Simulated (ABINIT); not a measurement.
# AgBr (Fm-3m) in ABINIT: further runs

One crystal, AgBr, is run at these levels: LDA-PZ, PBE+D3(BJ); tasks: equation of state.

All numbers are computed with ABINIT 10.8.3 (patched build); they aren't measurements. Logs are shortened: lines on timing, memory, paths and dates and some standing lists are left out, and cuts for length are marked. The log counts tension as positive stress, the text compression.

## (1) The crystal as given

Symmetry: Fm-3m, No. 225, cubic system. The conventional cell has a = 5.740 Å, b = 5.740 Å, c = 5.740 Å, α = 90.00°, β = 90.00°, γ = 90.00°. Ag (site symmetry m-3m) is surrounded by 6 Br at 2.87 Å. Br (site symmetry m-3m) has 6 Ag at 2.87 Å as nearest neighbours.

## (2) Equation of state, LDA-PZ

run.abi

```
# Datasets: one volume each
ndtset 7
getwfk -1
scalecart1 3*0.9795861087
scalecart2 3*0.9864848297
scalecart3 3*0.9932883884
scalecart4 3*1.0000000000
scalecart5 3*1.0066227096
scalecart6 3*1.0131594038
scalecart7 3*1.0196128224

# Pseudopotentials
pp_dirpath "./"
pseudos "Ag.LDA_PW-JTH.xml, Br.LDA_PW-JTH.xml"

# Structure
acell 3*1.0
rprim
     0.0000000000     5.4237974366     5.4237974366
     5.4237974366     0.0000000000     5.4237974366
     5.4237974366     5.4237974366     0.0000000000
ntypat 2
znucl 47 35
natom 2
typat 1 2
xred
     0.0000000000     0.0000000000     0.0000000000
     0.5000000000     0.5000000000     0.5000000000

# Plane-wave basis
ecut 462.593566 eV
pawecutdg 34.0

# k points
kptopt 1
ngkpt 8 8 8
nshiftk 1
shiftk 0.0 0.0 0.0

# Exchange and correlation
ixc 2

# Bands and occupations
nband 13
occopt 3
tsmear 0.05 eV

# SCF cycle
nstep 100
tolvrs 1.0e-9

# Output
iomode 3
prtwf 1
prtden 0
prteig 0
prtebands 0
enunit 2
```

Potentials or basis: JTH PAW LDA v2.0.

Command:

```console
abinit run.abi > log 2>&1
```

run.abo:

```text
.Version 10.8.3 of ABINIT
 DATASET    1 : space group Fm -3 m (#225); Bravais cF (face-center cubic)
================================================================================
 Values of the parameters that define the memory need for DATASET  1.
     intxc =       0    ionmov =       0      iscf =      17    lmnmax =      18
     lnmax =       6     mgfft =      30  mpssoang =       3    mqgrid =    3001
     natom =       2  nloc_mem =       2    nspden =       1   nspinor =       1
    nsppol =       1      nsym =      48    n1xccc =       1    ntypat =       2
    occopt =       3   xclevel =       1
       mpw =        1018          nfft =       27000          nkpt =          29
 PAW method is used; the additional fine FFT grid is defined by:
   mgfftf=        40    nfftf =     64000
================================================================================
================================================================================
[... 71 lines left out ...]
 DATASET    7 : space group Fm -3 m (#225); Bravais cF (face-center cubic)
================================================================================
 Values of the parameters that define the memory need for DATASET  7.
     intxc =       0    ionmov =       0      iscf =      17    lmnmax =      18
     lnmax =       6     mgfft =      30  mpssoang =       3    mqgrid =    3001
     natom =       2  nloc_mem =       2    nspden =       1   nspinor =       1
    nsppol =       1      nsym =      48    n1xccc =       1    ntypat =       2
    occopt =       3   xclevel =       1
       mpw =        1151          nfft =       27000          nkpt =          29
 PAW method is used; the additional fine FFT grid is defined by:
   mgfftf=        45    nfftf =     91125
================================================================================
================================================================================

--------------------------------------------------------------------------------
------------- Echo of variables that govern the present computation ------------
--------------------------------------------------------------------------------
 -outvars: echo values of preprocessed input variables --------
            acell      1.0000000000E+00  1.0000000000E+00  1.0000000000E+00 Bohr
              amu      1.07868200E+02  7.99040000E+01
             ecut      1.70000000E+01 Hartree
           enunit           2
           getwfk          -1
              ixc           2
           jdtset        1    2    3    4    5    6    7
         kptrlatt        8    0    0      0    8    0      0    0    8
          kptrlen1     6.01106002E+01
          kptrlen2     6.05339282E+01
          kptrlen3     6.09514168E+01
          kptrlen4     6.13632632E+01
          kptrlen5     6.17696542E+01
          kptrlen6     6.21707671E+01
          kptrlen7     6.25667699E+01
            natom           2
[... 122 lines left out ...]
 getcut: wavevector=  0.0000  0.0000  0.0000  ngfft=  40  40  40
         ecut(hartree)=     34.000   => boxcut(ratio)=   2.02812

--- Pseudopotential description ------------------------------------------------
- pspini: atom type   1  psp file is ./Ag.LDA_PW-JTH.xml
 Pseudopotential format is: paw10
 basis_size (lnmax)=  6 (lmn_size= 18), orbitals=   0   0   1   1   2   2
 Spheres core radius: rc_sph= 2.51516130
 Shapefunction is BESSEL type: shapef(r,l)=aa(1,l)*jl(q(1,l)*r)+aa(2,l)*jl(q(2,l)*r)
 Radius for shape functions =  2.20290272
 Compensation charge density is not taken into account in XC energy/potential

- pspini: atom type   2  psp file is ./Br.LDA_PW-JTH.xml
 Pseudopotential format is: paw10
 basis_size (lnmax)=  4 (lmn_size=  8), orbitals=   0   0   1   1
 Spheres core radius: rc_sph= 2.20918964
 Shapefunction is BESSEL type: shapef(r,l)=aa(1,l)*jl(q(1,l)*r)+aa(2,l)*jl(q(2,l)*r)
 Radius for shape functions =  2.00422552
 Compensation charge density is not taken into account in XC energy/potential

   1.24639177E+03                                ecore*ucvol(ha*bohr**3)
--------------------------------------------------------------------------------

================================================================================

--- !BeginCycle
iteration_state: {dtset: 1, }
solver: {iscf: 17, nstep: 100, nline: 4, wfoptalg: 10, }
tolerances: {tolvrs: 1.00E-09, }
...
[... 1282 lines left out ...]
-Cartesian components of stress tensor (GPa)         [Pressure= -6.2000E+00 GPa]
- sigma(1 1)=  6.19999344E+00  sigma(3 2)=  0.00000000E+00
- sigma(2 2)=  6.19999344E+00  sigma(3 1)=  0.00000000E+00
- sigma(3 3)=  6.19999344E+00  sigma(2 1)=  0.00000000E+00

== END DATASET(S) ==============================================================
================================================================================

 -outvars: echo values of variables after computation  --------
            acell      1.0000000000E+00  1.0000000000E+00  1.0000000000E+00 Bohr
           etotal1    -5.2060854698E+01
           etotal2    -5.2060472484E+01
           etotal3    -5.2059857068E+01
           etotal4    -5.2059040285E+01
           etotal5    -5.2058051189E+01
           etotal6    -5.2056909407E+01
           etotal7    -5.2055635188E+01
            fcart1    -0.0000000000E+00 -0.0000000000E+00 -0.0000000000E+00
                      -0.0000000000E+00 -0.0000000000E+00 -0.0000000000E+00
            fcart2    -0.0000000000E+00 -0.0000000000E+00 -0.0000000000E+00
                      -0.0000000000E+00 -0.0000000000E+00 -0.0000000000E+00
            fcart3    -0.0000000000E+00 -0.0000000000E+00 -0.0000000000E+00
                      -0.0000000000E+00 -0.0000000000E+00 -0.0000000000E+00
            fcart4    -0.0000000000E+00 -0.0000000000E+00 -0.0000000000E+00
                      -0.0000000000E+00 -0.0000000000E+00 -0.0000000000E+00
            fcart5    -0.0000000000E+00 -0.0000000000E+00 -0.0000000000E+00
                      -0.0000000000E+00 -0.0000000000E+00 -0.0000000000E+00
[... 38 lines left out ...]
                       0.0000000000E+00  0.0000000000E+00  0.0000000000E+00
           xangst1     0.0000000000E+00  0.0000000000E+00  0.0000000000E+00
                       2.8115590680E+00  2.8115590680E+00  2.8115590680E+00
           xangst2     0.0000000000E+00  0.0000000000E+00  0.0000000000E+00
                       2.8313594320E+00  2.8313594320E+00  2.8313594320E+00
           xangst3     0.0000000000E+00  0.0000000000E+00  0.0000000000E+00
                       2.8508866660E+00  2.8508866660E+00  2.8508866660E+00
           xangst4     0.0000000000E+00  0.0000000000E+00  0.0000000000E+00
                       2.8701499981E+00  2.8701499981E+00  2.8701499981E+00
           xangst5     0.0000000000E+00  0.0000000000E+00  0.0000000000E+00
                       2.8891581680E+00  2.8891581680E+00  2.8891581680E+00
           xangst6     0.0000000000E+00  0.0000000000E+00  0.0000000000E+00
                       2.9079194608E+00  2.9079194608E+00  2.9079194608E+00
           xangst7     0.0000000000E+00  0.0000000000E+00  0.0000000000E+00
                       2.9264417402E+00  2.9264417402E+00  2.9264417402E+00
             xred      0.0000000000E+00  0.0000000000E+00  0.0000000000E+00
                       5.0000000000E-01  5.0000000000E-01  5.0000000000E-01
 Calculation completed.
```

Wall time 1.8 min (1 thread of Arm Neoverse N1, shared host); peak memory 0.13 GiB.

What came out:

| Item | Value |
| --- | --- |
| Equilibrium volume | 21.80 Å³/atom (rough: see the caveat) |
| Bulk modulus | 64 GPa (rough) |

Energy against volume, from the lowest point:
| volume (Å³/atom) | energy (meV/atom) |
| --- | --- |
| 22.225 | 0.00 |
| 22.698 | 5.20 |
| 23.171 | 13.57 |
| 23.644 | 24.69 |
| 24.116 | 38.14 |
| 24.589 | 53.68 |
| 25.062 | 71.02 |

Caveat: pressures at fixed basis lie under the slope of the energies; the minimum lies near or beyond the end of the volumes run.

## (3) Equation of state, PBE+D3(BJ)

run.abi

```
ndtset 7
getwfk -1
scalecart1 3*0.9795861087
scalecart2 3*0.9864848297
scalecart3 3*0.9932883884
scalecart4 3*1.0000000000
scalecart5 3*1.0066227096
scalecart6 3*1.0131594038
scalecart7 3*1.0196128224

pp_dirpath "./"
pseudos "Ag.GGA_PBE-JTH.xml, Br.GGA_PBE-JTH.xml"

acell 7.6704078944 7.6704078944 7.6704078944
rprim
     0.0000000000     0.7071067812     0.7071067812
     0.7071067812     0.0000000000     0.7071067812
     0.7071067812     0.7071067812     0.0000000000
ntypat 2
znucl 47 35
natom 2
typat 1 2
xred
     0.0000000000     0.0000000000     0.0000000000
     0.5000000000     0.5000000000     0.5000000000

ecut 17.0
pawecutdg 34.0

kptopt 1
ngkpt 8 8 8
nshiftk 1
shiftk 0.0 0.0 0.0

ixc 11
vdw_xc 7

nband 13
occopt 3
tsmear 0.05 eV

nstep 100
tolvrs 1.0e-9

iomode 3
prtwf 1
prtden 0
prteig 0
prtebands 0
enunit 1
```

Potentials or basis: JTH PAW PBE v2.0.

Command:

```console
abinit run.abi > log 2>&1
```

run.abo:

```text
.Version 10.8.3 of ABINIT
 DATASET    1 : space group Fm -3 m (#225); Bravais cF (face-center cubic)
================================================================================
 Values of the parameters that define the memory need for DATASET  1.
     intxc =       0    ionmov =       0      iscf =      17    lmnmax =      18
     lnmax =       6     mgfft =      30  mpssoang =       3    mqgrid =    3001
     natom =       2  nloc_mem =       2    nspden =       1   nspinor =       1
    nsppol =       1      nsym =      48    n1xccc =       1    ntypat =       2
    occopt =       3   xclevel =       2
       mpw =        1018          nfft =       27000          nkpt =          29
 PAW method is used; the additional fine FFT grid is defined by:
   mgfftf=        40    nfftf =     64000
================================================================================
================================================================================
[... 71 lines left out ...]
 DATASET    7 : space group Fm -3 m (#225); Bravais cF (face-center cubic)
[... 1440 lines left out ...]
                      -0.0000000000E+00 -0.0000000000E+00 -0.0000000000E+00
            fcart5    -0.0000000000E+00 -0.0000000000E+00 -0.0000000000E+00
                      -0.0000000000E+00 -0.0000000000E+00 -0.0000000000E+00
[... 38 lines left out ...]
                       0.0000000000E+00  0.0000000000E+00  0.0000000000E+00
           xangst1     0.0000000000E+00  0.0000000000E+00  0.0000000000E+00
                       2.8115590680E+00  2.8115590680E+00  2.8115590680E+00
           xangst2     0.0000000000E+00  0.0000000000E+00  0.0000000000E+00
                       2.8313594321E+00  2.8313594321E+00  2.8313594321E+00
           xangst3     0.0000000000E+00  0.0000000000E+00  0.0000000000E+00
                       2.8508866661E+00  2.8508866661E+00  2.8508866661E+00
           xangst4     0.0000000000E+00  0.0000000000E+00  0.0000000000E+00
                       2.8701499981E+00  2.8701499981E+00  2.8701499981E+00
           xangst5     0.0000000000E+00  0.0000000000E+00  0.0000000000E+00
                       2.8891581681E+00  2.8891581681E+00  2.8891581681E+00
           xangst6     0.0000000000E+00  0.0000000000E+00  0.0000000000E+00
                       2.9079194609E+00  2.9079194609E+00  2.9079194609E+00
           xangst7     0.0000000000E+00  0.0000000000E+00  0.0000000000E+00
                       2.9264417403E+00  2.9264417403E+00  2.9264417403E+00
             xred      0.0000000000E+00  0.0000000000E+00  0.0000000000E+00
                       5.0000000000E-01  5.0000000000E-01  5.0000000000E-01
 Calculation completed.
```

Wall time 2.2 min (1 thread of Arm Neoverse N1, shared host); peak memory 0.15 GiB.

What came out:

- Equilibrium volume: 23.54 Å³/atom
- Bulk modulus: 48 GPa
- Pressure derivative of the bulk modulus: 5.6 (rough: it moves with the points fitted)

Energy against volume, from the lowest point:
| volume (Å³/atom) | energy (meV/atom) |
| --- | --- |
| 22.225 | 12.37 |
| 22.698 | 4.87 |
| 23.171 | 0.82 |
| 23.644 | 0.00 |
| 24.116 | 1.90 |
| 24.589 | 6.21 |
| 25.062 | 12.58 |

Caveat: pressures at fixed basis lie under the slope of the energies.
